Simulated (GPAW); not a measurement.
# YS (Fm-3m) in GPAW: convergence with smearing width (eV)

Aim: find how far smearing width (eV) must go before the results for YS settle, at PBE. This setting moves, with any that are tied to it; all else stays.

All numbers are computed with GPAW 26.7.0; they aren't measurements. Logs are shortened: lines on timing, memory, paths and dates and some standing lists are left out, and cuts for length are marked. The log counts tension as positive stress, the text compression.

### 1 Starting point

It takes space group Fm-3m (No. 225, cubic). Conventional cell: a = 5.487 Å, b = 5.487 Å, c = 5.487 Å, α = 90.00°, β = 90.00°, γ = 90.00°. Y (site symmetry m-3m) has 6 S at 2.74 Å as nearest neighbours. S (site symmetry m-3m) has 6 Y at 2.74 Å as nearest neighbours.

### 2 With smearing width (eV) 0.5

run.py reads:

```python
from ase.dft.bandgap import bandgap
from ase.io import read, write
from ase.units import GPa
from gpaw import GPAW, PW

atoms = read('POSCAR')

calc = GPAW(mode=PW(600),
            xc='PBE',
            kpts={'size': (8, 8, 8), 'gamma': True},
            occupations={'name': 'methfessel-paxton', 'width': 0.5, 'order': 1},
            nbands=19,
            convergence={'density': 1e-05, 'energy': 1e-05},
            maxiter=100,
            txt='gpaw.txt')
atoms.calc = calc
energy = atoms.get_potential_energy()
forces = atoms.get_forces()
stress = atoms.get_stress()
calc.write('gs.gpw')
write('result.traj', atoms)
print(f'Energy: {energy:.6f} eV')
print('Forces (eV/A):')
print(forces.round(4))
print('Stress (GPa):', (stress / GPa).round(3))
print('Fermi level:', round(calc.get_fermi_level(), 4), 'eV')
print(f'Gap: {bandgap(calc)[0]:.4f} eV, direct: {bandgap(calc, direct=True)[0]:.4f} eV')
```

POSCAR reads:

```
YS
1.0
    0.0000000000      2.7436500000      2.7436500000
    2.7436500000      0.0000000000      2.7436500000
    2.7436500000      2.7436500000      0.0000000000
Y S
1 1
Direct
    0.5000000000      0.5000000000      0.5000000000
    0.0000000000      0.0000000000      0.0000000000
```

Potentials or basis: GPAW PAW data sets (gpaw-data 1.2.1), pw.

Command:

```sh
$ OMP_NUM_THREADS=1 python run.py
```

It took 19 s on 1 thread of Arm Neoverse V1, shared host; peak memory 0.16 GiB.

What came out:

```yaml
Free_energy: -12.8702 eV
Pressure: 2.0 GPa
Band_gap_on_the_k_mesh: none (metal or under the smearing width)
```

### 3 With smearing width (eV) 0.3

run.py: that of step 2 with these lines changed.

```diff
@@ -10,3 +10,3 @@
             kpts={'size': (8, 8, 8), 'gamma': True},
-            occupations={'name': 'methfessel-paxton', 'width': 0.5, 'order': 1},
+            occupations={'name': 'methfessel-paxton', 'width': 0.3, 'order': 1},
             nbands=19,
```

POSCAR is that of step 2.

Potentials or basis: GPAW PAW data sets (gpaw-data 1.2.1), pw.

Command:

```sh
$ OMP_NUM_THREADS=1 python run.py
```

Run time: 18 s. Hardware: 1 thread of Arm Neoverse V1, shared host; peak memory 0.16 GiB.

What came out:

```yaml
Free_energy: -12.8647 eV
Pressure: 2.0 GPa
Band_gap_on_the_k_mesh: none (metal or under the smearing width)
```

### 4 With smearing width (eV) 0.2

run.py: that of step 3 with these lines changed.

```diff
@@ -10,3 +10,3 @@
             kpts={'size': (8, 8, 8), 'gamma': True},
-            occupations={'name': 'methfessel-paxton', 'width': 0.3, 'order': 1},
+            occupations={'name': 'methfessel-paxton', 'width': 0.2, 'order': 1},
             nbands=19,
```

POSCAR is that of step 3.

Command:

```sh
$ OMP_NUM_THREADS=1 python run.py
```

Run time: 19 s. Hardware: 1 thread of Arm Neoverse V1, shared host; peak memory 0.16 GiB.

It converged, with:

```yaml
Free_energy: -12.8627 eV
Pressure: 2.0 GPa
Band_gap_on_the_k_mesh: none (metal or under the smearing width)
```

### 5 With smearing width (eV) 0.15

run.py: that of step 4 with these lines changed.

```diff
@@ -10,3 +10,3 @@
             kpts={'size': (8, 8, 8), 'gamma': True},
-            occupations={'name': 'methfessel-paxton', 'width': 0.2, 'order': 1},
+            occupations={'name': 'methfessel-paxton', 'width': 0.15, 'order': 1},
             nbands=19,
```

POSCAR is that of step 4.

Command:

```sh
$ OMP_NUM_THREADS=1 python run.py
```

It took 19 s on 1 thread of Arm Neoverse V1, shared host; peak memory 0.16 GiB.

The run converged. Its results:

```
Free energy            : -12.8626 eV
Pressure               : 2.0 GPa
Band gap on the k mesh : none (metal or under the smearing width)
```

### 6 With smearing width (eV) 0.1

run.py: that of step 5 with these lines changed.

```diff
@@ -10,3 +10,3 @@
             kpts={'size': (8, 8, 8), 'gamma': True},
-            occupations={'name': 'methfessel-paxton', 'width': 0.15, 'order': 1},
+            occupations={'name': 'methfessel-paxton', 'width': 0.1, 'order': 1},
             nbands=19,
```

POSCAR is that of step 5.

Potentials or basis: GPAW PAW data sets (gpaw-data 1.2.1), pw.

Command:

```sh
$ OMP_NUM_THREADS=1 python run.py
```

It took 18 s on 1 thread of Arm Neoverse V1, shared host; peak memory 0.16 GiB.

It converged, with:

```
Free energy            : -12.8631 eV
Pressure               : 2.0 GPa
Band gap on the k mesh : none (metal or under the smearing width)
```

### 7 With smearing width (eV) 0.05

run.py: that of step 6 with these lines changed.

```diff
@@ -10,3 +10,3 @@
             kpts={'size': (8, 8, 8), 'gamma': True},
-            occupations={'name': 'methfessel-paxton', 'width': 0.1, 'order': 1},
+            occupations={'name': 'methfessel-paxton', 'width': 0.05, 'order': 1},
             nbands=19,
```

POSCAR is that of step 6.

Command:

```sh
$ OMP_NUM_THREADS=1 python run.py
```

Run time: 18 s. Hardware: 1 thread of Arm Neoverse V1, shared host; peak memory 0.16 GiB.

The run converged. Its results:

* Free energy: -12.8629 eV
* Pressure: 2.0 GPa
* Band gap on the k mesh: none (metal or under the smearing width)

### 8 With smearing width (eV) 0.025

run.py: that of step 7 with these lines changed.

```diff
@@ -10,3 +10,3 @@
             kpts={'size': (8, 8, 8), 'gamma': True},
-            occupations={'name': 'methfessel-paxton', 'width': 0.05, 'order': 1},
+            occupations={'name': 'methfessel-paxton', 'width': 0.025, 'order': 1},
             nbands=19,
```

POSCAR is that of step 7.

Command:

```sh
$ OMP_NUM_THREADS=1 python run.py
```

Wall time 18 s (1 thread of Arm Neoverse V1, shared host); peak memory 0.16 GiB.

It converged, with:

| Property | Result |
| --- | --- |
| Free energy | -12.8625 eV |
| Pressure | 2.0 GPa |
| Band gap on the k mesh | none (metal or under the smearing width) |

### 9 With smearing width (eV) 0.01

run.py: that of step 8 with these lines changed.

```diff
@@ -10,3 +10,3 @@
             kpts={'size': (8, 8, 8), 'gamma': True},
-            occupations={'name': 'methfessel-paxton', 'width': 0.025, 'order': 1},
+            occupations={'name': 'methfessel-paxton', 'width': 0.01, 'order': 1},
             nbands=19,
```

POSCAR is that of step 8.

Potentials or basis: GPAW PAW data sets (gpaw-data 1.2.1), pw.

Command:

```sh
$ OMP_NUM_THREADS=1 python run.py
```

gpaw.txt:

```text
__  _  _
 | _ |_)|_||  |
 |__||  | ||/\| - 26.7.0

Input parameters:
  mode=PW(ecut=600.0),
  convergence={'density': 1e-05, 'energy': 1e-05},
  kpts=MonkhorstPack(size=(8, 8, 8), gamma=True),
  maxiter=100,
  nbands=19,
  occupations=Occupations(name='methfessel-paxton', width=0.01, order=1),
  xc=XC(name='PBE')

Diagonalizing LCAO Hamiltonian
Converting LCAO to pw mode

                Y

       S

Atoms  # Å, Bohr magnetons
|   | symbol |        x |        y |        z |    initial magnetic moments |
|---|--------|----------|----------|----------|-----------------------------|
| 0 |      Y | 2.743650 | 2.743650 | 2.743650 | ( 0.0000,  0.0000,  0.0000) |
| 1 |      S | 0.000000 | 0.000000 | 0.000000 | ( 0.0000,  0.0000,  0.0000) |

Unit cell  # Å
| periodic |        x |        y |        z |  lengths |    angles |
|----------|----------|----------|----------|----------|-----------|
|      yes | 0.000000 | 2.743650 | 2.743650 | 3.880107 | 60.000000 |
|      yes | 2.743650 | 0.000000 | 2.743650 | 3.880107 | 60.000000 |
|      yes | 2.743650 | 2.743650 | 0.000000 | 3.880107 | 60.000000 |

Number of symmetries: 48
[... 51 lines left out ...]

BZ-sampling:
  Number of BZ points: 512
  Number of IBZ points: 29

  Monkhorst-Pack size: [8, 8, 8]
  Monkhorst-Pack shift: [0.0625, 0.0625, 0.0625]

K-points  # in reciprocal-cell coordinates
|     |                                coordinates |     weight |
|-----|--------------------------------------------|------------|
|   0 | (  0.00000000,   0.00000000,   0.00000000) | 0.00195312 |
|   1 | (  0.12500000,   0.12500000,   0.00000000) | 0.01171875 |
|   2 | (  0.12500000,   0.12500000,   0.12500000) | 0.01562500 |
|   3 | (  0.25000000,   0.12500000,   0.12500000) | 0.02343750 |
|   4 | (  0.25000000,   0.25000000,   0.00000000) | 0.01171875 |
|   5 | (  0.25000000,   0.25000000,   0.12500000) | 0.04687500 |
|   6 | (  0.25000000,   0.25000000,   0.25000000) | 0.01562500 |
|   7 | (  0.37500000,   0.25000000,  -0.37500000) | 0.04687500 |
|   8 | (  0.37500000,   0.25000000,   0.12500000) | 0.04687500 |
|   9 | (  0.37500000,   0.25000000,   0.25000000) | 0.04687500 |
| ... |                                            |            |
|  28 | (  0.50000000,   0.50000000,   0.50000000) | 0.00781250 |

Plane wave coefficients: 1411
Cutoff: 600.0 eV

Spin-components: 1 (collinear spins)
Bands:           19
Projectors:      11
Spin-degeneracy: 2
Datatype:        complex128

Parallelization:
  kpt:    1
  domain: 1
  band:   1

Density:
  Valence electrons: 17.0
  Components: 1
  Grid points: [24 24 24]
  Charge: 0.0  # |e|

Potential:
  Grid points: [24 24 24]

species:
  Y:
    name:    Yttrium
    Z:       39.0
    valence: 11
    core:    28
    charge:  0.0  # [|e|]
    compensation charges:
      type: gauss
      rc: 0.40  # [Å]
      lmax: 2
    cutoffs:
      filter: 2.39  # [Å]
      core: 1.70  # [Å]
    projectors
    | kind |    occ | energy [eV] | rcut [Å] |
    |------|--------|-------------|----------|
    |   4s |  2.000 |     -47.973 |    1.328 |
    |   5s |  2.000 |      -4.101 |    1.328 |
    |   4p |  6.000 |     -27.921 |    1.318 |
    |   5p |  0.000 |      -1.441 |    1.318 |
    |   4d |  1.000 |      -2.517 |    1.286 |
    |    d |        |      24.695 |    1.286 |

    Using partial waves for Y as LCAO basis

  S:
    name:    Sulfur
    Z:       16.0
    valence: 6
    core:    10
    charge:  0.0  # [|e|]
    compensation charges:
      type: gauss
      rc: 0.24  # [Å]
      lmax: 2
    cutoffs:
      filter: 1.77  # [Å]
      core: 1.66  # [Å]
    projectors
    | kind |    occ | energy [eV] | rcut [Å] |
    |------|--------|-------------|----------|
    |   3s |  2.000 |     -17.254 |    0.974 |
    |   3p |  4.000 |      -7.008 |    0.979 |
    |    s |        |       9.957 |    0.974 |
    |    p |        |      20.203 |    0.979 |
    |    d |        |       0.000 |    0.900 |

    Using partial waves for S as LCAO basis

Reference energy: -102949.003830  # eV

eigensolver:
  PPCG
  Converge bands: occupied
  niter=2

density mixing:
  MSR1-Mixer
  Pratt-step length: 0.05
  Maximum mixing coefficient: 0.75
  Old densities: 10
  SVD Regularization: 0.005
  Good broyden scale: 1.0
  Trust region scale: 1.0
  Backstep threshold: 4.0
  History deletion threshold: 6.0
  Fourier metric: weight=20.0, sigma=0.015

occupation numbers:
  Methfessel-Paxton:
    width: 0.0100  # eV
    order: 1

poisson solver:
  ecut: 4800.0  # eV

xc functional:
  name: PBE with 2 nearest neighbor stencil

convergence criteria:
- Maximum integral of absolute [dens]ity change: 1e-05 electrons / valence electron
- Maximum [total energy] change in last 3 cyles: 1e-05 eV / valence electron
- Maximum integral of absolute [eigenst]ate change: 4e-08 eV^2 / valence electron
maximum number of iterations: 100

SCF iterations
|iter     | |      energy | eigst |  dens |
|---------|-|-------------|-------|-------|
|iter:   1| |  -12.998526 | -0.03 |       |
|iter:   2| |  -12.966698 | -2.13 | -1.28 |
|iter:   3| |  -12.856171 | -2.18 | -1.31 |
|iter:   4| |  -12.860910 | -3.66 | -1.85 |
|iter:   5| |  -12.862345 | -3.98 | -2.19 |
|iter:   6| |  -12.862351 | -5.98 | -3.44 |
|iter:   7| |  -12.862352c| -7.33 | -3.94 |
|iter:   8| |  -12.862352c| -7.88c| -4.42 |
|iter:   9| |  -12.862352c| -9.25c| -5.72c|

Converged in 9 steps
Energy contributions relative to reference atoms: (reference = -102949.003830)

Energy contributions:
  Kinetic:          11.074000
  Coulomb:         -10.065722
  Zero:             -0.143311
  External:          0.000000
  Xc:              -13.727242
  Entropy:          -0.000116
  Spinorbit:         0.000000
  ----------------------------
  Free energy:     -12.862391
  Extrapolated:    -12.862352

dipole moment: (-17.557405, -17.557405, -17.557405)  # |e|*Ang

Fermi level: 9.833
Eigenvalues  # (at kpt = [0.000, 0.000, 0.000])
| band index |      eig [eV] | occ [0-2] |
|------------|---------------|-----------|
|          0 |       -33.576 |     2.000 |
|        ... |               |           |
|          3 |       -13.529 |     2.000 |
|          4 |        -5.323 |     2.000 |
|          5 |         6.371 |     2.000 |
|          6 |         6.371 |     2.000 |
|          7 |         6.371 |     2.000 |
|          8 |         9.649 |     2.000 |
[... 8 lines left out ...]
|         17 |        22.163 |     0.000 |
|         18 |        25.789 |     0.000 |

No gap
No difference between direct/indirect transitions

Forces  # eV/Ang
|        x |        y |        z |
|----------|----------|----------|
|  0.00000 | -0.00000 | -0.00000 |  # Y    0
| -0.00000 | -0.00000 | -0.00000 |  # S    1

Stress tensor  # eV/Ang^3
|         x |         y |         z |
|-----------|-----------|-----------|
| -0.012340 | -0.000000 | -0.000000 |
| -0.000000 | -0.012340 |  0.000000 |
| -0.000000 |  0.000000 | -0.012340 |

# Writing to gs.gpw (mode='')
```

It took 18 s on 1 thread of Arm Neoverse V1, shared host; peak memory 0.16 GiB.

Results:

```
Free energy            : -12.8624 eV
Pressure               : 2.0 GPa
Band gap on the k mesh : none (metal or under the smearing width)
```

### 10 The series at a glance

```tsv
smearing width (eV)	energy less the tightest run, at zero smearing (meV/atom)	SCF cycles	CPU time (s)	peak memory (GiB)
0.5	-1.62	9	19	0.16
0.3	0.13	9	18	0.16
0.2	0.14	9	19	0.16
0.15	-0.30	9	19	0.16
0.1	-0.46	9	18	0.16
0.05	-0.14	9	18	0.16
0.025	-0.05	9	18	0.16
0.01	0.00	9	18	0.16
```

Against the tightest run, the energy stays within 1 meV/atom from 0.3 on. Narrower smearing needs a denser k mesh, so at a fixed mesh the narrowest width isn't the most accurate. The tightest run that finished is the yardstick and may itself not be fully converged.

Caveats: this smearing can pin the Fermi level at a band edge.
